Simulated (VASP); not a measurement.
Here is a VASP 6.6.1 calculation.

The input run.py:

```python
from ase.calculators.vasp import Vasp
from ase.dft.bandgap import bandgap
from ase.io import read

atoms = read('SiGe.cif')
calc = Vasp(
    directory='calc',
    xc='vdw-df2',
    pp='PBE',
    setups='recommended',
    prec='Accurate',
    encut=520,
    ediff=1e-06,
    ismear=-1,
    sigma=0.02,
    lreal=False,
    lasph=True,
    nelm=100,
    algo='Normal',
    isif=2,
    lwave=False,
    lcharg=False,
    kpts=[8, 8, 4],
    gamma=True,
    nbands=26,
)
atoms.calc = calc

print('energy (eV):', atoms.get_potential_energy())
print('free energy (eV):', atoms.get_potential_energy(force_consistent=True))
print('forces (eV/A):')
print(atoms.get_forces())
print('stress (eV/A^3, Voigt):', atoms.get_stress())
print('Fermi level (eV):', calc.get_fermi_level())
gap, top, bottom = bandgap(calc)
print('band gap (eV):', gap, 'from (spin, k, band)', top, 'to', bottom)
```

File SiGe.cif:

```cif
data_SiGe
_cell_length_a 3.90445130
_cell_length_b 3.90445130
_cell_length_c 6.45078300
_cell_angle_alpha 90.00000000
_cell_angle_beta 90.00000000
_cell_angle_gamma 120.00000000
_space_group_name_H-M_alt 'P1'
_space_group_name_Hall 'P 1'
_space_group_IT_number 1
loop_
_space_group_symop_operation_xyz
'x,y,z'
loop_
_atom_site_label
_atom_site_type_symbol
_atom_site_symmetry_multiplicity
_atom_site_Wyckoff_symbol
_atom_site_fract_x
_atom_site_fract_y
_atom_site_fract_z
_atom_site_occupancy
Ge1 Ge 1 a 0.3353150000 0.6585020000 -0.0079690000 1
Ge2 Ge 1 a 0.6680880000 0.3408210000 0.4998140000 1
Si1 Si 1 a 0.3107510000 0.6871690000 0.3751690000 1
Si2 Si 1 a 0.6675530000 0.3179070000 0.8853250000 1
```

Potentials or basis: VASP PAW PBE potentials, release 64 (Ge_d, Si).

Launch:

```bash
$ python run.py
```

Q: Estimate the band gap on the k mesh.

A: 0.19 eV, indirect (least direct gap 0.23 eV).

Q: What does it give for the largest force?

A: 1.549 eV/Å.

Forces in eV/Å, atoms in the order of the input:
```
Ge   0.021 -0.290  1.115
Ge  -1.289  0.333  0.605
Si   1.401 -0.435 -0.496
Si  -0.134  0.392 -1.224
```

Caveat: the PAW data sets were made with another functional, which shifts forces and pressure a little. A k mesh can miss the band edges.

Timing: the vdW-DF2 single point behind this (4 atoms in its input) needed 6.2 min (wall time) on one MPI rank of AMD EPYC 7R13 (Zen 3). The host was shared, so the time is rough.
